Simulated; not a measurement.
The cell is K₄HgP₂ (started from an entry of an open crystallographic database); cell and atoms were relaxed with r2SCAN. It is trigonal, R-3m (No. 166); conventional cell a = 5.653 Å, c = 27.102 Å, 35.72 Å³ an atom. Around K lie 3 P at 3.37 Å; around K lie 4 P at 3.22–3.42 Å; around Hg lie 2 P at 2.39 Å; around P lie 1 Hg at 2.39 Å and 7 K at 3.22–3.42 Å.

```cif
data_structure
_symmetry_space_group_name_H-M 'P 1'
_symmetry_Int_Tables_number 1
_cell_length_a 9.6055
_cell_length_b 9.6055
_cell_length_c 9.6055
_cell_angle_alpha 34.228
_cell_angle_beta 34.228
_cell_angle_gamma 34.228
_cell_volume 250.04
loop_
_atom_site_label
_atom_site_type_symbol
_atom_site_fract_x
_atom_site_fract_y
_atom_site_fract_z
_atom_site_occupancy
K1 K 0.38992 0.38992 0.38992 1
K2 K 0.61008 0.61008 0.61008 1
K3 K 0.20713 0.20713 0.20713 1
K4 K 0.79287 0.79287 0.79287 1
Hg1 Hg 0.00000 0.00000 0.00000 1
P1 P 0.08823 0.08823 0.08823 1
P2 P 0.91177 0.91177 0.91177 1
```

4 runs of the program on this cell differ in the functional (and in the settings that go with it). Levels are in eV from each run's valence top; v1 is the last filled band, c1 the first empty one.

Run A, mean stress +0.2 GPa (compression positive):
```tsv
point	v2	v1	c1	c2
Γ	-0.08	-0.08	1.63	3.75
T	-0.12	-0.12	2.75	2.87
H₂	-0.43	-0.31	2.51	2.52
L	-0.59	-0.04	2.08	3.17
```

Run B, mean stress 0.0 GPa (compression positive):
```tsv
point	v2	v1	c1	c2
Γ	-0.07	-0.07	1.30	3.24
T	-0.13	-0.13	2.42	2.56
H₂	-0.39	-0.27	2.09	2.09
L	-0.53	-0.03	1.66	2.78
```

Run C, mean stress +0.6 GPa (compression positive):
```tsv
point	v2	v1	c1	c2
Γ	-0.07	-0.07	1.00	3.00
T	-0.13	-0.13	2.09	2.24
H₂	-0.40	-0.29	1.90	1.91
L	-0.56	-0.03	1.50	2.46
```

Run D, mean stress +0.1 GPa (compression positive):
```tsv
point	v2	v1	c1	c2
Γ	-0.08	-0.08	2.27	4.46
T	-0.12	-0.12	3.41	3.54
H₂	-0.44	-0.32	3.19	3.20
L	-0.61	-0.05	2.74	3.85
```

**Question.** Match the runs to PBE, r2SCAN, HSE06, PBE0.

**Answer.** A is HSE06, B is r2SCAN, C is PBE, D is PBE0. In order of the gap: PBE 1.00, r2SCAN 1.30, HSE06 1.63, PBE0 2.27 eV.

The values are computed, spin-unpolarised, and not measurements.

Spin-orbit coupling is left out; in compounds of Pb, Bi, Tl or Hg it can lower a gap by up to about 1 eV, split its edges or invert the bands.

The program warns that its thresholds are loose for a hybrid's stress.

Wall time of the runs with 7 atoms in the input: PBE band structure, 10 s on 2 threads; r2SCAN single point, 15 s on 2 threads; PBE relaxation, 27 s on 2 threads; r2SCAN relaxation, 52 s on 2 threads; PBE0 single point, 60 s on one NVIDIA H100 GPU, with 2 threads; HSE06 single point, 82 s on one NVIDIA H100 GPU, with 2 threads. They ran on 2 threads of AMD EPYC 7R13 (Zen 3), plus one NVIDIA H100 GPU for 2 of the runs. This isn't a like-for-like benchmark. The hosts were shared, so the times are rough. The program was a development build.
